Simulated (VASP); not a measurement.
## SiO2: relaxation of cell and atoms with PBEsol

SiO2:

```
Si O
1.0
     5.01000    0.00000    0.00000
    -2.50500    4.33879    0.00000
     0.00000    0.00000    5.47000
Si O
3 6
Cartesian
  2.3377 0.0000 1.8233
  -1.1688 2.0245 3.6467
  1.3362 2.3143 0.0000
  1.6723 0.8131 0.7040
  3.4697 1.0417 2.5273
  2.3730 2.4840 4.3507
  -0.1320 1.8548 4.7660
  -0.8327 3.5257 2.9427
  0.9647 3.2970 1.1193
```

```
Program                : VASP 6.6.1
Task                   : relaxation of cell and atoms
Functional             : PBEsol
Potentials or basis    : VASP PAW PBE potentials, release 64 (Si, O)
Cutoff                 : 600 eV
k mesh                 : 6 × 6 × 4
Occupations            : gaussian, width 0.02 eV
Spin                   : no spin polarisation
Further INCAR settings : ALGO = Normal; EDIFF = 1e-07; IBRION = 2; EDIFFG = -0.005; NSW = 90; ISIF = 3
```

```yaml
Relaxed_volume: 12.80 Å³/atom
Relaxed_cell: a = 4.945 Å, b = 4.945 Å, c = 5.440 Å, α = 90.00°, β = 90.00°, γ = 120.00°
Space_group_after_relaxing_to_0.05_Å: P3_121 (No. 152)
Energy_gained_by_relaxing: 194.6 meV/atom
Ionic_steps: 48
Pressure_after_relaxing: 0.0 GPa
Largest_force_after_relaxing: 0.004 eV/Å
Band_gap_on_the_k_mesh: 5.72 eV, indirect (least direct gap 6.03 eV)
```

Forces in eV/Å, atoms in the order of the input:
```
Si  -0.001  0.000  0.000
Si   0.001 -0.001  0.000
Si   0.001  0.001  0.000
O   -0.003  0.002  0.000
O    0.000 -0.004  0.000
O    0.003  0.002  0.000
O    0.003 -0.002  0.000
O   -0.003 -0.002  0.000
O    0.000  0.004  0.000
```

Step by step:
```
step  energy change (eV)  largest force (eV/Å)  pressure (GPa)  volume (Å³)
   1              0.0000                5.2577            7.82       118.90
   3             -0.8790                1.7044            0.46       122.00
   5             -1.4369                0.9166           -1.72       123.99
   7             -1.5737                1.2098            6.13       119.20
   9             -1.6958                0.4501            1.22       121.84
  11             -1.7101                0.1098            0.01       122.41
  13             -1.7135                0.1262            0.30       121.65
  15             -1.7148                0.0511            0.29       121.61
  17             -1.7155                0.0683            0.39       121.43
  19             -1.7168                0.0802           -0.25       121.30
  21             -1.7178                0.0768           -0.06       121.29
  23             -1.7195                0.3017           -0.02       120.83
  25             -1.7199                0.2442           -0.02       120.93
  27             -1.7213                0.2297           -0.02       120.83
  29             -1.7263                0.1709           -0.04       120.41
  31             -1.7350                0.1458           -0.60       118.72
  33             -1.7404                0.2855            0.23       117.27
  35             -1.7476                0.1052            0.44       116.27
  37             -1.7498                0.1065            0.60       115.35
  39             -1.7512                0.0223           -0.08       115.29
  41             -1.7513                0.0211           -0.03       115.27
  43             -1.7515                0.0340            0.13       115.11
  45             -1.7515                0.0055            0.05       115.16
  47             -1.7515                0.0063            0.04       115.17
  48             -1.7515                0.0036            0.01       115.18
```

Final structure:
```
Si O
1.0
     4.94479    0.00000    0.00000
    -2.47240    4.28232    0.00000
     0.00000    0.00000    5.43951
Si O
3 6
Direct
  0.53075 0.00000 0.33333
  0.00000 0.53075 0.66667
  0.46925 0.46925 0.00000
  0.41256 0.14393 0.11779
  0.85607 0.26863 0.45113
  0.73137 0.58744 0.78446
  0.14393 0.41256 0.88221
  0.26863 0.85607 0.54887
  0.58744 0.73137 0.21554
```

Levels at points of the mesh, in eV from the valence-band top:
```csv
k point,band 21,band 22,band 23,band 24,band 25,band 26,band 27,band 28
"(0.00, 0.00, 0.00)",-1.00,-0.71,-0.31,-0.31,5.72,9.04,9.04,9.51
"(0.50, 0.00, 0.00)",-1.02,-0.76,-0.27,-0.04,7.95,8.72,9.39,9.42
"(0.00, 0.00, 0.50)",-1.21,-0.23,-0.23,-0.09,7.67,7.67,8.81,9.45
"(0.50, 0.00, 0.50)",-0.87,-0.84,-0.59,-0.18,8.53,9.06,9.40,9.58
```

Run time: 33 min on 1 thread of Intel(R) Xeon(R) 6975P-C (Granite Rapids), on a shared host, peak memory 0.31 GiB.

Caveat: the PAW data sets were made with another functional, which shifts forces and pressure a little. A k mesh can miss the band edges.
